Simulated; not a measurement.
**MnAu: relaxation of cell and atoms with RPBE+D3(BJ)**

Crystal: MnAu.

```xyz
2
Lattice="3.2078 0.0000 0.0000 0.0000 3.2078 0.0000 0.0000 0.0000 3.2078" Properties=species:S:1:pos:R:3 pbc="T T T"
Au    0.0000    0.0000    0.0000
Mn    1.6039    1.6039    1.6039
```

The cell comes from a database or a generator and needn't be the stable form of this composition.

```yaml
Program: an electronic-structure code
Task: relaxation of cell and atoms
Functional: RPBE
Dispersion: D3(BJ)
Potentials_or_basis: built-in PAW
Cutoff: "420 eV (not typed: the program's choice for these potentials)"
k_mesh: 8 × 8 × 8
Occupations: fermi-dirac, width 0.05 eV
Spin: collinear spin, ferromagnetic start
Starting_moments: "[0.0, 4.0] μB"
```

```json
{
  "Relaxed volume": "14.04 Å³/atom",
  "Relaxed cell": "a = 3.039 Å, b = 3.039 Å, c = 3.039 Å, α = 90.00°, β = 90.00°, γ = 90.00°",
  "Space group after relaxing (to 0.05 Å)": "Pm-3m (No. 221)",
  "Energy gained by relaxing": "205.1 meV/atom",
  "Ionic steps": "5",
  "Pressure after relaxing": "0.0 GPa",
  "Band gap on the k mesh": "none (metal or under the smearing width)",
  "Net moment": "3.82 μB per cell",
  "Absolute moment": "3.96 μB per cell",
  "Site moments": "Au +0.12; Mn +3.60 μB"
}
```

The path:
```
step  energy change (eV)  largest force (eV/Å)  volume (Å³)
   1              0.0000                0.0000        33.01
   2             -0.4108                0.0000        28.41
   3             -0.4131                0.0000        27.93
   4             -0.4136                0.0000        28.08
   5             -0.4103                0.0000        28.08
```

Final structure:
```yaml
crystal:
  lattice:
    - [3.03945, 0.00000, 0.00000]
    - [0.00000, 3.03945, 0.00000]
    - [0.00000, 0.00000, 3.03945]
  atoms:
    - { symbol: Au, position: [0.00000, 0.00000, 0.00000] }
    - { symbol: Mn, position: [0.50000, 0.50000, 0.50000] }
```

Levels at points of the mesh, in eV from the Fermi level:
Spin up:
```
              k point  band 17  band 18  band 19  band 20  band 21  band 22
   (0.00, 0.00, 0.00)    -1.13    -1.13    -1.13     6.86     6.86     6.86
  (0.00, 0.00, -0.50)    -2.70    -2.13    -2.02    -0.90    13.09    13.63
 (0.00, -0.50, -0.50)    -1.19    -1.19    -0.82    -0.82     3.61     6.58
(-0.50, -0.50, -0.50)    -1.60    -1.60     4.32     6.33     6.33     6.33
```
Spin down:
| k point | band 12 | band 13 | band 14 | band 15 | band 16 | band 17 | band 18 | band 19 |
| --- | --- | --- | --- | --- | --- | --- | --- | --- |
| (0.00, 0.00, 0.00) | -4.46 | -4.46 | -4.46 | 0.82 | 0.82 | 2.04 | 2.04 | 2.04 |
| (0.00, 0.00, -0.50) | -5.13 | -4.63 | -4.07 | -2.02 | -0.44 | 0.37 | 0.37 | 1.41 |
| (0.00, -0.50, -0.50) | -5.55 | -3.15 | -1.52 | -0.84 | -0.84 | 1.23 | 2.16 | 2.16 |
| (-0.50, -0.50, -0.50) | -3.08 | -3.08 | -1.80 | -1.80 | -1.80 | 2.41 | 2.41 | 4.27 |

It took 46 s on 2 threads of AMD EPYC (Zen 3) (shared host), peak memory 0.38 GiB.

Caveat: the plane-wave basis is chosen anew once the cell has moved, so the energies of steps on either side of that aren't comparable; pairwise dispersion overbinds metals, which lowers pressure and volume; the PAW data sets come from PBE, with cores solved anew for the run's functional, which leaves a small shift of forces and pressure. The run has no spin-orbit coupling, so splittings on Au are missing.
